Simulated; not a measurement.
# Deforming CsI

```yaml
crystal:
  lattice:
    - [4.66521, 0.00000, 0.00000]
    - [0.00000, 4.66521, 0.00000]
    - [0.00000, 0.00000, 4.66521]
  atoms:
    - { symbol: Cs, position: [0.00000, 0.00000, 0.00000] }
    - { symbol: I, position: [0.50000, 0.50000, 0.50000] }
```

Atoms are numbered in the order listed.

Structure from Materials Project entry mp-1056920 (possibly hypothetical), not relaxed further.

Spin–orbit coupling is left out, though it moves levels of the heavy atoms by tenths of an eV or more.

The calculation used DFT, r2SCAN, PAW with the program's default frozen-core files, scalar-relativistic.

Sampling and basis: a Γ-centred 7×7×7 k mesh, Fermi–Dirac smearing of 0.02 eV, cutoff 500 eV, no spin polarisation; the PAW files were made with PBE, and the program remakes their frozen cores for this functional.

The unchanged cell is at -0.39 GPa, so energy changes include a term −P ΔV where the volume moves.

x, y and z are the Cartesian axes of the cell as listed; fractional coordinates follow a strain, and an engineering shear is twice the off-diagonal strain component.

Vzz stands for the principal value of largest size of the field-gradient tensor, whatever its axis.

No spin–orbit coupling: at heavy atoms the gradients can be off by tens of per cent for that reason.

(1) With this change (equal xy, yz and zx engineering shear strains of -4 %), what becomes of the energy and stress and field gradients and gap?

(2) With this change (equal xy, yz and zx engineering shear strains of +3 %), what becomes of the energy and stress and field gradients and gap?

(3) With this change (atom 1 (Cs) moved by (0.0849, 0.0849, 0.0000) Å), what becomes of the energy and stress and forces and field gradients and gap?

(4) What force constant does this one finite step give for Cs1 along its displacement (all its periodic images move with it)?

Answers

(1) Energy change +4.8 meV/atom; stress change (xx, yy, zz, yz, xz, xy) 0.10, 0.10, 0.10, 0.28, 0.28, 0.28 GPa, compression positive; Vzz in 10²¹ V/m²: Cs1 0 → -2.79 (η = 0.00), I2 0 → -1.14 (η = 0.00); gap on the k mesh 4.41 → 4.40 eV.

(2) Energy change +1.8 meV/atom; stress change (xx, yy, zz, yz, xz, xy) 0.05, 0.05, 0.05, -0.12, -0.12, -0.12 GPa, compression positive; Vzz in 10²¹ V/m²: Cs1 0 → 1.70 (η = 0.00), I2 0 → 0.39 (η = 0.00); gap on the k mesh 4.41 → 4.41 eV.

(3) Energy change +2.3 meV/atom; stress change (xx, yy, zz, yz, xz, xy) 0.04, 0.04, 0.05, 0.00, 0.00, 0.04 GPa, compression positive; change of the force on Cs1 (-0.054, -0.054, 0.000) eV/Å; Vzz in 10²¹ V/m²: Cs1 0 → 0.11 (η = 0.38), I2 0 → -0.11 (η = 0.88); gap on the k mesh 4.41 → 4.41 eV.

(4) k = −ΔF·u/|u|² = 0.64 eV/Å², so the force pulls the atom back.

Timing: 4 timed runs behind this (inputs of 2 atoms) needed 6.9 to 18 s of wall time each, on one thread of Intel Xeon 6975P-C (Granite Rapids), where recorded. Some hosts were shared, and the program was a development build.
